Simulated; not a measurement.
**A run on Hf3Si2 that went wrong**

Someone meant to compute Hf3Si2 with PBE, plane waves and PAW and wrote this input.

```yaml
crystal:
  lattice:
    - [6.98985191, 0.0, 0.0]
    - [0.0, 6.98985191, 0.0]
    - [0.0, 0.0, 3.66328402]
  atoms:
    - { symbol: Hf, position: [0.67322933, 0.82677067, 0.5] }
    - { symbol: Hf, position: [0.82677067, 0.32677067, 0.5] }
    - { symbol: Hf, position: [0.32677067, 0.17322933, 0.5] }
    - { symbol: Hf, position: [0.17322933, 0.67322933, 0.5] }
    - { symbol: Hf, position: [0.5, 0.5, 0.0] }
    - { symbol: Hf, position: [0.0, 0.0, 0.0] }
    - { symbol: Si, position: [0.62360275, 0.12360275, 0.0] }
    - { symbol: Si, position: [0.87639725, 0.62360275, 0.0] }
    - { symbol: Si, position: [0.12360275, 0.37639725, 0.0] }
    - { symbol: Si, position: [0.37639725, 0.87639725, 0.0] }
basis:
  ecutwfc: 420
kpoints:
  mp_grid: { grid: [6, 6, 10] }
hamiltonian:
  xc: pbe
  hubbard: { sites: [{ species: Si, l: d, u_eff: 4.0 }] }
scf:
  occupations: { method: gaussian, width: 0.1 }
output:
  forces: true
  stress: true
  eigenvalues: true
```

Command:

```bash
dft run input.yaml --threads 2 --pin off --max-ram 5120MiB --backend cpu --events-out ev --progress --plain --runs-dir out
```

Output, shortened:

```text
Error: inconsistent input (hamiltonian.hubbard.sites[].l, hamiltonian.hubbard.sites[].shell): the file of Si doesn't list 3d, and it can't be added: PBE doesn't bind the shell 3d of the free atom, whose level lies at +0.59 eV. Type an atom or ion with it (hamiltonian.pseudopotentials.projection_atoms), take another file or name another shell
```

Question: Which fault does the input hold?
A. An unconverged density accepted at the iteration limit
B. A Hubbard U on a shell that the atom lacks
C. Spin-orbit coupling without non-collinear spin
D. A key that the program doesn't know
E. Lattice vectors converted from bohr twice

Answer: B. The term needs an orbital to project on. The cure is the entry removed.

Mended input, as a difference:

```diff
 hamiltonian:
-  hubbard: { sites: [{ species: Si, l: d, u_eff: 4.0 }] }
```

With the mended input the run converges and gives a largest force of 0.053 eV/Å, no gap.

The mended run took 97 s on 2 threads of Intel(R) Xeon(R) Processor @ 2.50GHz (Skylake/Cascade Lake) (shared host), peak memory 1.1 GiB.